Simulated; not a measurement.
Rb₂TaCuS₄: Rb-87 nuclear quadrupole resonance

Cell: a computed structure from the Materials Project (it need not be an observed phase).

```cif
data_Rb2TaCuS4
_symmetry_space_group_name_H-M 'Fddd:1'
_symmetry_Int_Tables_number 70
_cell_length_a 5.6126
_cell_length_b 13.8416
_cell_length_c 24.3265
_cell_angle_alpha 90.000
_cell_angle_beta 90.000
_cell_angle_gamma 90.000
loop_
_atom_site_label
_atom_site_type_symbol
_atom_site_symmetry_multiplicity
_atom_site_Wyckoff_symbol
_atom_site_fract_x
_atom_site_fract_y
_atom_site_fract_z
Rb Rb 16 g 0.5000 0.5000 0.8225
Ta Ta 8 a 0.0000 0.0000 0.0000
Cu Cu 8 b 0.5000 0.5000 0.5000
S S 32 h 0.5082 0.3455 0.6965
```

One atom of each set is listed; the run and its k-mesh use a cell of 16 atoms with edges of 13.99, 12.48, 7.47 Å.

Method: Kohn–Sham DFT, r2SCAN, plane waves and PAW, scalar-relativistic, 500 eV cutoff, Γ-centred 6×6×6 k-points, Fermi–Dirac smearing 0.02 eV.

Rb-87: I = 3/2, Q = 133.5 mb (year-2017 value). Static lattice, zero field.

(1) At which frequencies do the Rb-87 NQR lines lie?

(2) And for ⁸⁵Rb (I = 5/2, Q = 276.0 mb) on Rb?

Answers

(1) For I = 3/2 there is one line, ν = (|C_Q|/2)(1 + η²/3)^½.

```json
{"site": "Rb", "atoms": "4", "V_zz (10²¹ V/m²)": "1.18", "C_Q (MHz)": "3.80", "η": "0.86", "line frequencies (MHz)": "2.12"}
```

(2) C_Q scales with Q to 7.86 MHz, with lines at 1.89, 2.13, 4.02 MHz.

The largest force is 0.3 eV/Å, so the atoms aren't at the calculated equilibrium and relaxing them would move these values. Without spin–orbit coupling (the program notes it for Rb) the gradients can shift by some per cent, and by up to a factor of two, as the program warns.

Timing: the run behind this (16 atoms in its input) needed 4.9 min of wall time on one thread of Intel Xeon Platinum 8488C (Sapphire Rapids). Launch command: `dft run input.yaml --threads 1 --pin off --max-ram 2560MiB --backend cpu --events-out ev --progress --plain --runs-dir out`. The host was shared, so the time is rough. The program was a development build.
